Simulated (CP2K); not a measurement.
Runs of CP2K 2026.2 on ScS. The structure is cubic, space group Fm-3m (No. 225). The conventional cell has a = 5.166 Å, b = 5.166 Å, c = 5.166 Å, α = 90.00°, β = 90.00°, γ = 90.00°. Sc (site symmetry m-3m) is surrounded by 6 S at 2.58 Å. S (site symmetry m-3m) is surrounded by 6 Sc at 2.58 Å. 

```csv
level,potentials or basis,smearing,EPS_DEFAULT,NGRIDS,points a segment of the path (NPOINTS),bands added on the path,CUTOFF of the grids,gap on the mesh (eV),pressure (GPa)
r2SCAN,"POTENTIAL_UZH Sc GTH-SCAN-q11, S GTH-SCAN-q6; TZVP-MOLOPT-SCAN-GTH basis",fermi-dirac 0.01 eV,1.0E-9,4,10,2,675 Ry,none,1.9
PBEsol,"POTENTIAL_UZH Sc GTH-PBE-q11, S GTH-PBE-q6; TZVP-MOLOPT-PBE-GTH basis",fermi-dirac 0.1 eV,1.0E-10,4,10,2,450 Ry,none,-0.9
TB-mBJ,"POTENTIAL_UZH Sc GTH-PBE-q11, S GTH-PBE-q6; TZVP-MOLOPT-PBE-GTH basis",fermi-dirac 0.05 eV,1.0E-9,5,10,4,675 Ry,none,-
PBE,"POTENTIAL_UZH Sc GTH-PBE-q11, S GTH-PBE-q6; TZVP-MOLOPT-PBE-GTH basis",fermi-dirac 0.05 eV,1.0E-9,5,6,4,450 Ry,none,(a)
LDA,"GTH_POTENTIALS Sc GTH-PADE-q11, S GTH-PADE-q6; TZVP-MOLOPT-PBE-GTH basis",fermi-dirac 0.05 eV,1.0E-10,4,10,2,450 Ry,none,-4.5
```

Alike in all rows: task band structure; no spin polarisation; cell as given; k mesh 9 × 9 × 9.

Problem. Fill in the values left out.

Solution. (a) 2.9.

Caveats: the basis of atomic orbitals isn't converged, which shifts pressures, moduli and gaps; the potentials were made for another functional, which shifts forces and pressure (some runs); this is a model potential without an energy functional, so only levels have meaning (some runs).

A gap of «none» marks a metal or a gap under the smearing width.

Wall times with 2 atoms in the input: PBE band structure, 36 s; PBEsol band structure, 39 s; LDA band structure, 40 s; r2SCAN band structure, 95 s; TB-mBJ band structure, 2.2 min. They ran on 2 threads of Intel Xeon Platinum 8488C (Sapphire Rapids). Launch command: `OMP_NUM_THREADS=2 cp2k.psmp -i scs_bands.inp -o scs_bands.out`. The times give a sense of scale, and aren't a controlled comparison. The hosts were shared with other jobs, which can slow a run.
